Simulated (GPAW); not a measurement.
Set up this calculation in GPAW 26.7.0, as an ASE script.

```yaml
Task: relaxation of cell and atoms
Functional: BP86
Dispersion: D4
Potentials_or_basis: PAW data sets generated in the run's folder for this functional
Cutoff: 600 eV
Basis: pw
k_mesh: 6 × 6 × 3
Occupations: fermi-dirac, width 0.05 eV
Spin: no spin polarisation
Target_pressure: -1 GPa
Maxiter: 150
Optimizer: BFGS
Fmax: 0.02 eV/Å
Max_steps: 100
Target_pressure: -1 GPa
```

Crystal: SnSe2.

```
Sn Se
1.0
     3.81100    0.00000    0.00000
    -1.90550    3.30042    0.00000
     0.00000    0.00000    6.13600
Sn Se
1 2
Direct
  0.00000 0.00000 0.00000
  0.66667 0.33333 0.75100
  0.33333 0.66667 0.24900
```

These files were run (other wordings do the same):

run.py

```python
from ase import Atoms
from ase.calculators.mixing import SumCalculator
from ase.filters import FrechetCellFilter
from ase.io import write
from ase.optimize import BFGS
from ase.units import GPa
from dftd4.ase import DFTD4
from gpaw import GPAW, PW, setup_paths

setup_paths.insert(0, '.')

atoms = Atoms(['Sn', 'Se', 'Se'],
              cell=[[3.811, 0.0, 0.0],
                    [-1.9055, 3.3004228138, 0.0],
                    [0.0, 0.0, 6.136]],
              scaled_positions=[[0.0, 0.0, 0.0],
                                [0.6666666667, 0.3333333333, 0.751],
                                [0.3333333333, 0.6666666667, 0.249]],
              pbc=True)

calc = GPAW(mode=PW(600),
            xc='GGA_X_B88+GGA_C_P86',
            kpts={'size': (6, 6, 3), 'gamma': True},
            occupations={'name': 'fermi-dirac', 'width': 0.05},
            nbands=24,
            convergence={'density': 1e-05, 'energy': 1e-05},
            maxiter=150,
            txt='gpaw.txt')
atoms.calc = SumCalculator([calc, DFTD4(method='bp')])
opt = BFGS(FrechetCellFilter(atoms, scalar_pressure=-1 * GPa), trajectory='relax.traj', logfile='-')
done = opt.run(fmax=0.02, steps=100)
calc.write('gs.gpw')
write('result.traj', atoms)
print('Converged:', done)
print('Cell:', atoms.cell.cellpar().round(4))
print('Volume:', round(atoms.get_volume(), 4))
print(atoms.get_scaled_positions().round(5))
```

Potentials or basis: PAW data sets generated in the run's folder for this functional, pw.

Launch:

```bash
$ gpaw-setup -f GGA_X_B88+GGA_C_P86 Se Sn
$ OMP_NUM_THREADS=1 python run.py
```

It gave:

```json
{"Relaxed volume": "25.22 Å³/atom", "Relaxed cell": "a = 3.844 Å, b = 3.844 Å, c = 5.912 Å, α = 90.00°, β = 90.00°, γ = 120.00°", "Space group after relaxing (to 0.05 Å)": "P-3m1 (No. 164)", "Energy change on relaxing (the enthalpy is what falls)": "-26.3 meV/atom", "Ionic steps": "14", "Pressure after relaxing": "-1.0 GPa", "Largest force after relaxing": "0.006 eV/Å", "Band gap on the k mesh": "0.44 eV, indirect (least direct gap 0.64 eV)", "Dispersion energy per atom": "-0.687 eV"}
```

Caveat: the real-space grid changes only in steps as the cell moves; spin-orbit coupling is left out, which moves the levels of the heavy elements; an odd mesh through Γ misses points on the zone boundary, where band edges often lie.

It took 4 min on 1 thread of AMD EPYC 9R14 (Zen 4) (shared host), peak memory 0.31 GiB.
